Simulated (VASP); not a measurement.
Input of a VASP 6.6.1 run:

Contents of INCAR:

```
PREC = Accurate
ENCUT = 480
EDIFF = 1E-7
ISMEAR = 0
SIGMA = 0.1
LREAL = F
LASPH = T
NELM = 100
ALGO = Normal
ISIF = 3
LWAVE = F
LCHARG = F
GGA = PS
IBRION = 2
NSW = 90
EDIFFG = -0.005
```

File KPOINTS:

```
regular mesh
0
Gamma
  14 14 8
```

POSCAR

```
AgO
1.0
    2.3755907500     -2.1783877000      0.0000000000
    2.3755907500      2.1783877000      0.0000000000
   -0.0628070800      0.0000000000      5.5756648500
Ag O
2 2
Direct
    0.0000000000      0.5000000000      0.5000000000
    0.5000000000      0.0000000000      0.0000000000
    0.0035848100      0.9964151900      0.2500000000
    0.9964151900      0.0035848100      0.7500000000
```

Potentials or basis: VASP PAW PBE potentials, release 64 (Ag, O_s).

Launch:

```bash
$ cat potpaw_PBE.64/Ag/POTCAR potpaw_PBE.64/O_s/POTCAR > POTCAR
$ mpirun -np 1 vasp_std > vasp.out
```

Problem. Predict the space group after relaxing (to 0.05 Å).

Solution. Cccm (No. 66).

Problem. Predict the relaxed volume.

Solution. 14.27 Å³/atom.

Problem. Predict the band gap on the k mesh.

Solution. None (metal or under the smearing width).

Step by step:
| step | energy change (eV) | largest force (eV/Å) | pressure (GPa) | volume (Å³) |
| --- | --- | --- | --- | --- |
| 1 | 0.0000 | 0.0070 | -2.29 | 57.71 |
| 2 | -0.0049 | 0.0022 | 1.85 | 56.00 |
| 3 | -0.0086 | 0.0041 | 0.14 | 56.67 |
| 4 | -0.0093 | 0.0049 | 0.11 | 56.72 |
| 5 | -0.0105 | 0.0073 | 0.01 | 56.89 |
| 6 | -0.0093 | 0.0122 | -0.16 | 57.21 |
| 7 | -0.0107 | 0.0084 | -0.01 | 56.97 |
| 8 | -0.0110 | 0.0041 | 0.01 | 56.97 |
| 9 | -0.0116 | 0.0091 | 0.08 | 56.97 |
| 10 | -0.0123 | 0.0363 | 0.23 | 56.96 |
| 11 | -0.0124 | 0.0334 | 0.15 | 56.99 |
| 12 | -0.0128 | 0.0250 | -0.04 | 57.08 |
| 13 | -0.0129 | 0.0086 | -0.43 | 57.27 |
| 14 | -0.0129 | 0.0139 | -0.29 | 57.21 |
| 15 | -0.0131 | 0.0042 | -0.21 | 57.17 |
| 16 | -0.0132 | 0.0088 | -0.10 | 57.12 |
| 17 | -0.0132 | 0.0128 | -0.06 | 57.11 |
| 18 | -0.0133 | 0.0091 | 0.00 | 57.08 |
| 19 | -0.0133 | 0.0068 | 0.03 | 57.06 |
| 20 | -0.0133 | 0.0022 | 0.11 | 57.03 |
| 21 | -0.0133 | 0.0055 | 0.05 | 57.06 |
| 22 | -0.0133 | 0.0022 | 0.01 | 57.07 |

Caveat: the PAW data sets were made with another functional, which shifts forces and pressure a little.

The PBEsol cell relaxation behind this (4 atoms in its input) needed 26 min (wall time) on one MPI rank of Intel Xeon 6975P-C (Granite Rapids). The host was shared with other jobs, which can slow a run.
